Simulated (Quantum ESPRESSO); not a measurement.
# Mo2N under changes of volume

One of the cells (11.990 Å³/atom); the others are scaled copies at fixed shape and fractional positions:

```
Mo N
1.0
     1.44078    0.83184    5.00210
    -1.44078    0.83184    5.00210
     0.00000   -1.66367    5.00210
Mo N
2 1
Cartesian
  0.0000 0.0000 11.3614
  0.0000 0.0000 3.6449
  0.0000 0.0000 0.0000
```

The cell comes from a database or a generator and needn't be the stable form of this composition.

* Program: Quantum ESPRESSO 7.5
* Functional: LDA
* Potentials or basis: GBRV 1.5 LDA
* Cutoff: 612 eV
* Density cutoff: 4898 eV
* k mesh: 11 × 11 × 11
* Occupations: fermi-dirac, width 0.05 eV
* Spin: no spin polarisation

```tsv
volume (Å³/atom)	energy over the lowest point (meV/atom)	pressure (GPa)	largest force (eV/Å)
11.271	?	?	?
11.510	0.00	0.5	0.162
11.750	3.96	-6.6	0.270
11.990	17.92	-12.9	0.368
12.230	40.82	-18.5	0.456
12.470	71.73	-23.5	0.537
12.709	109.75	-28.0	0.611
```

Question: What does the run at 11.271 Å³/atom give?

Answer: Energy over the lowest point 7.21 meV/atom; pressure 8.4 GPa; largest force 0.044 eV/Å.

Worked out: A Birch-Murnaghan fit of order 3 (a polynomial in V^(-2/3)) to the other rows has its minimum at 11.54 Å³/atom with B0 = V·E''(V) = 351 GPa and B' = 4.2 at fixed shape and positions, which overstates the stiffness. It gives 7.06 meV/atom at 11.271 Å³/atom, against the run's 7.21, and -dE/dV = 8.7 GPa, against 8.4.

Energies are extrapolated to zero smearing.

Time and hardware: 7 timed runs behind this (LDA single point; inputs of 3 atoms) took 94 s to 1.7 min of wall time each (median 95 s), on 2 MPI ranks of Arm Neoverse V2. Launch command: `OMP_NUM_THREADS=1 mpirun -n 2 pw.x -nk 2 -in pw.in > pw.out`. The hosts were shared with other jobs, which can slow a run.
